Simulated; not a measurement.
## Y6Zn6P5O6: nudged elastic band, vacancy jump

These are results of DFT PBE, scalar-relativistic, plane waves, PAW, not measurements. Settings: plane waves to 420 eV, k-mesh 4×4×2 (Γ-centred), Gaussian smearing 0.05 eV. No spin polarisation.

5 inner image(s), climbing off, force tolerance 0.05 eV/Å, at most 60 iterations, fixed cell. The cell carries a charge of +3 e on a uniform background, with no finite-size correction, so the barrier is rough in so small a cell.

The run took 29 min on 4 threads of Arm Neoverse V1 (shared host), peak memory 4.2 GiB.

Command:
```bash
dft run input.yaml --threads 4 --pin off --max-ram 9216MiB --backend cpu --events-out ev --progress --plain --runs-dir out
```

Input:
```yaml
crystal:
  lattice:
    - [0.0, -6.7492570218, 0.0]
    - [5.8450280375, -3.3746285109, 0.0]
    - [0.0, -2.2497523406, 10.1422972313]
  atoms:
    - { symbol: "Y", position: [0.2928733378, 0.6666666667, 0.1390556576] }
    - { symbol: "Y", position: [0.9486982989, 0.3377308407, 0.1388137243] }
    - { symbol: "Y", position: [0.6197624729, 0.9956024926, 0.1388137243] }
    - { symbol: "Y", position: [0.0580661711, 0.6666666667, 0.873969482] }
    - { symbol: "Y", position: [0.7090965035, 0.3176862757, 0.8731042411] }
    - { symbol: "Y", position: [0.3601161126, 0.0156470576, 0.8731042411] }
    - { symbol: Zn, position: [0.3951987217, 0.6666666667, 0.571039726] }
    - { symbol: Zn, position: [0.2221139159, 0.2542016652, 0.5720286103] }
    - { symbol: Zn, position: [0.8096489145, 1.0791316681, 0.5720286103] }
    - { symbol: Zn, position: [0.8687265925, 0.6666666667, 0.3941313363] }
    - { symbol: Zn, position: [0.5381854121, 0.3324001063, 0.3857126281] }
    - { symbol: Zn, position: [0.2039188517, 1.000933227, 0.3857126281] }
    - { symbol: P, position: [0.4404474306, 0.3339105647, 0.6793237803] }
    - { symbol: P, position: [0.1076913286, 0.9994227687, 0.6793237803] }
    - { symbol: P, position: [0.5555968764, 0.6666666667, 0.3431118868] }
    - { symbol: P, position: [0.214019354, 0.3374175787, 0.345593903] }
    - { symbol: P, position: [0.884770266, -0.0040842454, 0.345593903] }
    - { symbol: O, position: [0.3785890179, 0.6666666667, 0.916946648] }
    - { symbol: O, position: [0.010526338, 0.3509537289, 0.9166454632] }
    - { symbol: O, position: [0.6948134002, -0.0176203956, 0.9166454632] }
    - { symbol: O, position: [0.9797736394, 0.6666666667, 0.0926392051] }
    - { symbol: O, position: [0.6365227943, 0.3225161586, 0.0910386235] }
    - { symbol: O, position: [0.2923722862, 1.0108171748, 0.0910386235] }
total_charge: 3
basis:
  ecutwfc: 420
kpoints:
  mp_grid: { grid: [4, 4, 2] }
hamiltonian:
  xc: pbe
scf:
  occupations: { method: gaussian, width: 0.05 }
output:
  forces: true
neb:
  images: 5
  f_tol: 0.05
  max_iterations: 60
  order_check: false
  final_atoms:
    - { symbol: "Y", position: [0.2820316465, 0.6710641539, 0.1388137215] }
    - { symbol: "Y", position: [0.9530958004, 0.3289358461, 0.1388137215] }
    - { symbol: "Y", position: [0.6262065875, 1.0, 0.1390556925] }
    - { symbol: "Y", position: [0.0424298492, 0.6510195792, 0.8731041487] }
    - { symbol: "Y", position: [0.6934494283, 0.3489804208, 0.8731041487] }
    - { symbol: "Y", position: [0.391399697, 0.0, 0.8739692859] }
    - { symbol: Zn, position: [0.5554468917, 0.5875354473, 0.5720285872] }
    - { symbol: Zn, position: [0.142982339, 0.4124645527, 0.5720285872] }
    - { symbol: Zn, position: [0.728532202, 1.0, 0.5710397461] }
    - { symbol: Zn, position: [0.8715187765, 0.6657334088, 0.3857126936] }
    - { symbol: Zn, position: [0.5372521853, 0.3342665912, 0.3857126936] }
    - { symbol: Zn, position: [0.2020597448, 1.0, 0.3941315024] }
    - { symbol: P, position: [0.4410246876, 0.3327561685, 0.6793237545] }
    - { symbol: P, position: [-0.2262191439, 1.6672438315, 0.6793237545] }
    - { symbol: P, position: [0.5473527891, 0.6707508349, 0.3455939139] }
    - { symbol: P, position: [0.218103624, 0.3292491651, 0.3455939139] }
    - { symbol: P, position: [0.888930053, 0.0, 0.3431119744] }
    - { symbol: O, position: [0.3438597493, 0.6842870643, 0.9166454368] }
    - { symbol: O, position: [0.0281468136, 0.3157129357, 0.9166454368] }
    - { symbol: O, position: [0.7119223001, 0.0, 0.916946683] }
    - { symbol: O, position: [0.9698561109, 0.6558494689, 0.0910386094] }
    - { symbol: O, position: [0.6257055798, 0.3441505311, 0.0910386094] }
    - { symbol: O, position: [0.3131069918, 1.0, 0.0926392742] }
  climbing: false
```

Output (its end):
```
...
SCF iter   2: F=—  HF=-50245.614721 eV  |F-HF|=—  |Δ(HF+E_count)|=   1.13e-2  Δρ=1.61e-3  dr2=5.84e-3  ethr=1.82e-5  ⟨swp⟩=2.4  Hψ=3684  notcnv=0
SCF iter   3: F=—  HF=-50245.612784 eV  |F-HF|=—  |Δ(HF+E_count)|=   1.94e-3  Δρ=2.97e-4  dr2=2.75e-4  ethr=2.98e-6  ⟨swp⟩=2.0  Hψ=3680  notcnv=0
SCF iter   4: F=—  HF=-50245.612829 eV  |F-HF|=—  |Δ(HF+E_count)|=   4.53e-5  Δρ=1.89e-4  dr2=1.10e-4  ethr=1.41e-7  ⟨swp⟩=2.0  Hψ=3900  notcnv=0
SCF iter   5: F=—  HF=-50245.612821 eV  |F-HF|=—  |Δ(HF+E_count)|=   8.72e-6  Δρ=5.41e-5  dr2=2.22e-5  ethr=5.63e-8  ⟨swp⟩=2.0  Hψ=3746  notcnv=0
SCF iter   6: F=—  HF=-50245.612442 eV  |F-HF|=—  |Δ(HF+E_count)|=   3.79e-4  Δρ=3.17e-5  dr2=4.04e-6  ethr=1.13e-8  ⟨swp⟩=2.1  Hψ=4359  notcnv=0
SCF iter   7: F=—  HF=-50245.612442 eV  |F-HF|=—  |Δ(HF+E_count)|=   1.53e-8  Δρ=1.16e-5  dr2=7.60e-7  ethr=2.06e-9  ⟨swp⟩=2.0  Hψ=3988  notcnv=0
SCF iter   8: F=—  HF=-50245.612442 eV  |F-HF|=—  |Δ(HF+E_count)|=   3.84e-7  Δρ=3.81e-6  dr2=1.32e-7  ethr=3.88e-10  ⟨swp⟩=2.0  Hψ=3333  notcnv=0
SCF iter   9: F=-50245.612443 eV  HF=-50245.612443 eV  |F-HF|=4.12e-9  |Δ(HF+E_count)|=   1.17e-7  Δρ=2.44e-6  dr2=2.97e-8  ethr=5.10e-11  ⟨swp⟩=4.7  Hψ=7343  notcnv=0
SCF 32 converged in 9 iterations: F = -50245.612443 eV  dr2 = 2.97e-8
NEB iter   6: max|band force component| = 2.957e-1 eV/Å  barrier→ = 2.7449 eV  barrier← = 2.7449 eV  Δτ_max = 0.1000 Å  (48 SCF iters)
```

The run was cut off at its time limit.

Last band, not converged:

| image | s (Å) | ΔE (eV) |
| --- | --- | --- |
| 0 | 0.000 | 0.000 |
| 1 | 0.900 | 0.762 |
| 2 | 1.800 | 2.151 |
| 3 | 2.699 | 2.745 |
| 4 | 3.599 | 2.151 |
| 5 | 4.499 | 0.762 |
| 6 | 5.399 | 0.000 |

Highest image over the start 2.745 eV, over the end 2.745 eV. The order of the saddle wasn't checked, and a path that keeps a symmetry can read too high. Without a climbing image the barrier can read too low.

By iteration:

```csv
iteration,largest band force component (eV/Å),highest image (eV)
1,8.817,6.832
2,3.418,4.253
3,1.871,3.424
4,0.718,2.868
5,1.385,2.837
6,0.296,2.745
```

Images of the last band (Å, true forces in eV/Å):

```xyz
23
Lattice="0.000 -6.749 0.000 5.845 -3.375 0.000 0.000 -2.250 10.142" Properties=species:S:1:pos:R:3:forces:R:3 pbc="T T T" image=0 dE_eV=0.0000
Y     3.897   -4.539    1.410    0.000   -0.003   -0.001
Y     1.974   -7.855    1.408    0.002    0.002    0.000
Y     5.819   -7.855    1.408   -0.002    0.002    0.000
Y     3.897   -4.608    8.864    0.000    0.002    0.006
Y     1.857   -7.822    8.855    0.000    0.000    0.007
Y     0.091   -4.448    8.855    0.000    0.000    0.007
Zn    3.897   -6.202    5.792    0.000    0.002    0.004
Zn    1.486   -3.644    5.802    0.000    0.000    0.004
Zn    6.308  -10.393    5.802    0.000    0.000    0.004
Zn    3.897   -9.000    3.997    0.000    0.002   -0.002
Zn    1.943   -5.622    3.912    0.000    0.000   -0.001
Zn    5.850   -5.622    3.912    0.000    0.000   -0.001
P     1.952   -5.628    6.890    0.000   -0.001   -0.004
P     5.842   -5.628    6.890    0.000   -0.001   -0.004
P     3.897   -6.772    3.480    0.000    0.000    0.000
P     1.972   -3.361    3.505   -0.002   -0.001   -0.002
P    -0.024   -6.735    3.505    0.002   -0.001   -0.002
O     3.897   -6.868    9.300    0.000   -0.002   -0.002
O     2.051   -3.318    9.297    0.002   -0.001   -0.002
O    -0.103   -6.692    9.297   -0.002   -0.001   -0.002
O     3.897   -9.071    0.940    0.000   -0.001   -0.006
O     1.885   -5.589    0.923   -0.001    0.001   -0.001
O     5.908   -5.589    0.923    0.001    0.001   -0.001
23
Lattice="0.000 -6.749 0.000 5.845 -3.375 0.000 0.000 -2.250 10.142" Properties=species:S:1:pos:R:3:forces:R:3 pbc="T T T" image=1 dE_eV=0.7620
Y     3.916   -4.491    1.420    0.005   -0.001   -0.053
Y     1.943   -7.856    1.434    0.046   -0.029   -0.059
Y     5.793   -7.827    1.421    0.059    0.022   -0.051
Y     3.899   -4.533    8.869    0.144   -0.140   -0.063
Y     1.887   -7.776    8.885   -0.015   -0.144   -0.095
Y     0.099   -4.407    8.852    0.011    0.018   -0.048
Zn    3.757   -6.643    5.863    0.740    0.602    0.057
Zn    1.872   -3.731    5.663   -0.177    0.300    0.240
Zn    6.330  -10.258    5.789    0.062   -0.098    0.056
Zn    3.844   -9.012    4.024    0.089   -0.041   -0.124
Zn    1.925   -5.637    3.724    0.035    0.046    0.079
Zn    5.866   -5.631    4.235   -0.089   -0.039   -0.083
P     2.033   -5.601    6.942    0.071   -0.136   -0.078
P     6.257   -5.640    6.732   -1.324   -0.339    0.154
P     3.925   -6.770    3.532    0.000    0.001   -0.045
P     1.931   -3.355    3.370    0.063    0.028    0.129
P    -0.073   -6.756    3.502    0.054   -0.029    0.005
O     3.936   -6.785    9.290   -0.034   -0.075    0.042
O     2.022   -3.304    9.340    0.135    0.043   -0.043
O    -0.092   -6.674    9.278    0.033    0.047    0.018
O     3.894   -9.016    0.928    0.026   -0.060   -0.013
O     1.903   -5.575    0.953   -0.003    0.008   -0.024
O     5.869   -5.583    0.922    0.068    0.017    0.000
23
Lattice="0.000 -6.749 0.000 5.845 -3.375 0.000 0.000 -2.250 10.142" Properties=species:S:1:pos:R:3:forces:R:3 pbc="T T T" image=2 dE_eV=2.1509
Y     3.942   -4.469    1.431   -0.059    0.033   -0.060
Y     1.944   -7.867    1.451    0.036   -0.036   -0.057
Y     5.793   -7.831    1.434    0.118    0.024   -0.041
Y     3.879   -4.477    8.883    0.158   -0.053   -0.010
Y     1.931   -7.729    8.935    0.053   -0.025   -0.019
Y     0.104   -4.401    8.858    0.083    0.098   -0.064
Zn    3.396   -6.943    5.812   -0.084   -0.123    0.102
Zn    1.981   -3.844    5.553    0.061    0.268    0.140
Zn    6.317  -10.203    5.771    0.022    0.079    0.030
Zn    3.827   -9.018    4.083    0.116   -0.063   -0.172
Zn    1.938   -5.650    3.679    0.043    0.045   -0.022
Zn    5.929   -5.624    4.284   -0.005   -0.047    0.175
P     2.039   -5.549    6.978    0.172   -0.044   -0.032
P     6.952   -5.481    6.643   -1.227   -0.282   -0.078
P     3.977   -6.757    3.583    0.070    0.003    0.051
P     1.946   -3.369    3.300    0.061    0.040    0.008
P    -0.085   -6.747    3.499    0.040   -0.033   -0.063
O     3.971   -6.739    9.286    0.099    0.019   -0.014
O     2.000   -3.306    9.375    0.167    0.005    0.047
O    -0.078   -6.678    9.284   -0.021    0.113    0.004
O     3.896   -8.998    0.930    0.026   -0.022   -0.037
O     1.931   -5.585    0.987    0.021   -0.025    0.122
O     5.860   -5.596    0.928    0.051    0.026   -0.011
23
Lattice="0.000 -6.749 0.000 5.845 -3.375 0.000 0.000 -2.250 10.142" Properties=species:S:1:pos:R:3:forces:R:3 pbc="T T T" image=3 dE_eV=2.7449
Y     3.955   -4.469    1.450   -0.116    0.012    0.006
Y     1.948   -7.876    1.463    0.000   -0.023    0.071
Y     5.786   -7.843    1.450    0.116    0.012    0.006
Y     3.825   -4.437    8.885    0.035   -0.081    0.006
Y     1.948   -7.706    8.981    0.000   -0.039   -0.044
Y     0.071   -4.437    8.885   -0.035   -0.081    0.006
Zn    3.424   -6.912    5.807   -0.113   -0.146    0.064
Zn    1.948   -3.911    5.511    0.000    0.098    0.066
Zn    6.318  -10.287    5.807    0.113   -0.146    0.064
Zn    3.795   -8.996    4.171    0.011   -0.002    0.031
Zn    1.948   -5.678    3.677    0.000    0.025   -0.071
Zn    5.947   -5.622    4.171   -0.011   -0.002    0.031
P     1.948   -5.547    6.988    0.000    0.015    0.024
P     7.793   -5.314    6.505    0.000    0.071   -0.296
P     3.996   -6.746    3.547   -0.011    0.014   -0.014
P     1.948   -3.390    3.275    0.000    0.009   -0.006
P    -0.100   -6.746    3.547    0.011    0.014   -0.014
O     3.978   -6.706    9.287    0.101    0.070    0.002
O     1.948   -3.318    9.393    0.000    0.125   -0.017
O    -0.082   -6.706    9.287   -0.101    0.070    0.002
O     3.893   -8.994    0.935   -0.048    0.025   -0.061
O     1.948   -5.600    1.011    0.000   -0.063    0.206
O     5.849   -5.619    0.935    0.048    0.025   -0.061
23
Lattice="0.000 -6.749 0.000 5.845 -3.375 0.000 0.000 -2.250 10.142" Properties=species:S:1:pos:R:3:forces:R:3 pbc="T T T" image=4 dE_eV=2.1509
Y     3.948   -4.456    1.434   -0.118    0.024   -0.041
Y     1.953   -7.867    1.451   -0.036   -0.036   -0.057
Y     5.800   -7.843    1.431    0.059    0.033   -0.060
Y     3.793   -4.401    8.858   -0.083    0.098   -0.064
Y     1.966   -7.729    8.935   -0.053   -0.025   -0.019
Y     0.017   -4.477    8.883   -0.158   -0.053   -0.010
Zn    3.425   -6.828    5.771   -0.022    0.079    0.030
Zn    1.916   -3.844    5.553   -0.061    0.268    0.140
Zn    6.346  -10.317    5.812    0.084   -0.123    0.102
Zn    3.813   -8.999    4.284    0.005   -0.047    0.175
Zn    1.959   -5.650    3.679   -0.043    0.045   -0.022
Zn    5.915   -5.643    4.083   -0.116   -0.063   -0.172
P     1.858   -5.549    6.978   -0.172   -0.044   -0.032
P     8.635   -5.481    6.643    1.227   -0.282   -0.078
P     3.982   -6.747    3.499   -0.040   -0.033   -0.063
P     1.951   -3.369    3.300   -0.061    0.040    0.008
P    -0.080   -6.757    3.583   -0.070    0.003    0.051
O     3.975   -6.678    9.284    0.021    0.113    0.004
O     1.896   -3.306    9.375   -0.167    0.005    0.047
O    -0.074   -6.739    9.286   -0.099    0.019   -0.014
O     3.881   -8.971    0.928   -0.051    0.026   -0.011
O     1.966   -5.585    0.987   -0.021   -0.025    0.122
O     5.846   -5.623    0.930   -0.026   -0.022   -0.037
23
Lattice="0.000 -6.749 0.000 5.845 -3.375 0.000 0.000 -2.250 10.142" Properties=species:S:1:pos:R:3:forces:R:3 pbc="T T T" image=5 dE_eV=0.7620
Y     3.948   -4.452    1.421   -0.059    0.022   -0.051
Y     1.953   -7.856    1.434   -0.046   -0.029   -0.059
Y     5.825   -7.865    1.420   -0.005   -0.001   -0.053
Y     3.798   -4.407    8.852   -0.011    0.018   -0.048
Y     2.010   -7.776    8.885    0.015   -0.144   -0.095
Y    -0.002   -4.533    8.869   -0.144   -0.140   -0.063
Zn    3.412   -6.884    5.789   -0.062   -0.098    0.056
Zn    2.025   -3.731    5.663    0.177    0.300    0.240
Zn    5.984  -10.018    5.863   -0.740    0.602    0.057
Zn    3.876   -9.006    4.235    0.089   -0.039   -0.083
Zn    1.971   -5.637    3.724   -0.035    0.046    0.079
Zn    5.897   -5.637    4.024   -0.089   -0.041   -0.124
P     1.864   -5.601    6.942   -0.071   -0.136   -0.078
P     9.330   -5.640    6.732    1.324   -0.339    0.154
P     3.969   -6.756    3.502   -0.054   -0.029    0.005
P     1.966   -3.355    3.370   -0.063    0.028    0.129
P    -0.029   -6.770    3.532    0.000    0.001   -0.045
O     3.988   -6.674    9.278   -0.033    0.047    0.018
O     1.875   -3.304    9.340   -0.135    0.043   -0.043
O    -0.039   -6.785    9.290    0.034   -0.075    0.042
O     3.872   -8.958    0.922   -0.068    0.017    0.000
O     1.994   -5.575    0.953    0.003    0.008   -0.024
O     5.848   -5.641    0.928   -0.026   -0.060   -0.013
23
Lattice="0.000 -6.749 0.000 5.845 -3.375 0.000 0.000 -2.250 10.142" Properties=species:S:1:pos:R:3:forces:R:3 pbc="T T T" image=6 dE_eV=0.0000
Y     3.922   -4.480    1.408    0.002    0.002    0.000
Y     1.923   -7.855    1.408   -0.002    0.002    0.000
Y     5.845   -7.914    1.410    0.000   -0.003   -0.001
Y     3.805   -4.448    8.855    0.000    0.000    0.007
Y     2.040   -7.822    8.855    0.000    0.000    0.007
Y     0.000   -4.608    8.864    0.000    0.002    0.006
Zn    3.434   -7.018    5.802    0.000    0.000    0.004
Zn    2.411   -3.644    5.802    0.000    0.000    0.004
Zn    5.845   -9.576    5.792    0.000    0.002    0.004
Zn    3.891   -8.996    3.912    0.000    0.000   -0.001
Zn    1.954   -5.622    3.912    0.000    0.000   -0.001
Zn    5.845   -5.625    3.997    0.000    0.002   -0.002
P     1.945   -5.628    6.890    0.000   -0.001   -0.004
P     9.745   -5.628    6.890    0.000   -0.001   -0.004
P     3.921   -6.735    3.505   -0.002   -0.001   -0.002
P     1.924   -3.361    3.505    0.002   -0.001   -0.002
P     0.000   -6.772    3.480    0.000    0.000    0.000
O     4.000   -6.692    9.297    0.002   -0.001   -0.002
O     1.845   -3.318    9.297   -0.002   -0.001   -0.002
O     0.000   -6.868    9.300    0.000   -0.002   -0.002
O     3.833   -8.964    0.923   -0.001    0.001   -0.001
O     2.012   -5.589    0.923    0.001    0.001   -0.001
O     5.845   -5.696    0.940    0.000   -0.001   -0.006
```